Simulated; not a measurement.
## RbLuS$_{2}$

```
CELL_PARAMETERS angstrom
1.98355 1.14520 7.62994
-1.98355 1.14520 7.62994
0.00000 -2.29041 7.62994
ATOMIC_POSITIONS crystal
Rb 0.00000 0.00000 0.00000
Lu 0.50000 0.50000 0.50000
S 0.22956 0.22956 0.22956
S 0.77044 0.77044 0.77044
```

Atom numbers follow the list: Rb1, Lu2, S3, S4.

The cell is the one relaxed in the Materials Project (mp-9370), not relaxed further here; entries there can be hypothetical.

No spin–orbit coupling, which matters for the heavy atoms here.

Methods: DFT, PBE, all-electron LAPW, scalar-relativistic; DFT, PBE, PAW with the program's default frozen-core files, scalar-relativistic.

For LAPW: a Γ-centred 8×8×8 k mesh, Fermi–Dirac smearing of 0.01 eV, basis error target 0.5 meV/atom, no spin polarisation. PAW takes a cutoff of 420 eV at this cell. The runs share mesh, smearing and spin set-up. Values come from LAPW unless marked.

- Pressure at this cell: 1.24 GPa
- Band gap: 2.27 eV, indirect from Γ to F (0.5, 0, 0.5)
- Stress xx, yy, zz (compression positive): 1.32, 1.32, 1.08 GPa
- Largest force: 0.133 eV/Å on S3
- Smallest direct gap on the path: 3.09 eV
- Löwdin charges (with 0.14 e of the cell spilling out of the atomic basis, so their sizes and signs hang on that basis): Rb1 0.77, Lu2 0.62, S3 -0.63 e
- Bader charges (from the PAW run): Rb1 +0.78, Lu2 +1.92, S3 -1.35 e
- Volume per atom: 26.00 Å³

Cost: of two timed runs behind this (inputs of 4 atoms), the shorter needed 33 s of wall time and the longer 59 s, on one thread (processor not recorded). Launch command: `dft run input.yaml --threads 1 --pin off --max-ram 3072MiB --backend cpu --events-out ev --progress --plain --runs-dir out`. The program was a development build.
